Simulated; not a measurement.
# Sr2P7Br: Sr-87 nuclear quadrupole resonance

Cell: a computed structure from the Materials Project (it need not be an observed phase), taken as it stands.

```cif
data_Sr2P7Br
_symmetry_space_group_name_H-M 'P2_13'
_symmetry_Int_Tables_number 198
_cell_length_a 9.8898
_cell_length_b 9.8898
_cell_length_c 9.8898
_cell_angle_alpha 90.000
_cell_angle_beta 90.000
_cell_angle_gamma 90.000
loop_
_atom_site_label
_atom_site_type_symbol
_atom_site_symmetry_multiplicity
_atom_site_Wyckoff_symbol
_atom_site_fract_x
_atom_site_fract_y
_atom_site_fract_z
Sr1 Sr 4 a 0.6475 0.1475 0.3525
Sr5 Sr 4 a 0.9134 0.4134 0.0866
P9 P 4 a 0.4632 0.9632 0.5368
P13 P 12 b 0.2180 0.9441 0.1194
P25 P 12 b 0.2017 0.8872 0.7308
Br Br 4 a 0.0967 0.5967 0.9033
```

One atom of each set is listed.

Method: Kohn–Sham DFT, r2SCAN, plane waves and PAW, scalar-relativistic, 500 eV cutoff, Γ-centred 3×3×3 k-points, Fermi–Dirac smearing 0.05 eV.

Sr-87: I = 9/2, Q = 305.0 mb (year-2017 value). Static lattice, zero field.

Sites with a gradient: Sr1 (4 atoms; 7 P at 3.16–3.67 Å, 3 Br at 3.53 Å); Sr5 (4 atoms; 1 Br at 3.14 Å, 12 P at 3.14–3.40 Å).

Task: The simulated spectrum has lines at 0.565, 1.13, 1.43, 1.69, 2.26, 2.86, 4.28, 5.71 MHz. Sort them into the sets that belong together, and say which site each set most likely comes from.

Result: For I = 9/2 and η = 0 the lines are |C_Q|/24 times 1, 2, 3 and 4; η shifts the lowest up most. Sr1: 1.43, 2.86, 4.28, 5.71 MHz (|C_Q| = 34.3 MHz, η = 0.00). Sr5: 0.565, 1.13, 1.69, 2.26 MHz (|C_Q| = 13.6 MHz, η = 0.00).

The sites follow from the calculation. An axis of threefold or higher order runs through Sr5 and Sr1, so V_zz lies along it and η is zero. Like point charges on the first shell alone (each adding as 1/d³) would put Sr5 above Sr1: the covalent part of each bond and the atoms beyond the first shell count as well.

Without spin–orbit coupling (the program notes it for Sr) the gradients can shift by some per cent, and by up to a factor of two, as the program warns.

Time and hardware: the run behind this (40 atoms in its input) took 5 min of wall time on one thread of Arm Neoverse V1. Command: `dft run input.yaml --threads 1 --pin off --max-ram 2560MiB --backend cpu --events-out ev --progress --plain --runs-dir out`. The host was shared, and the program was a development build.
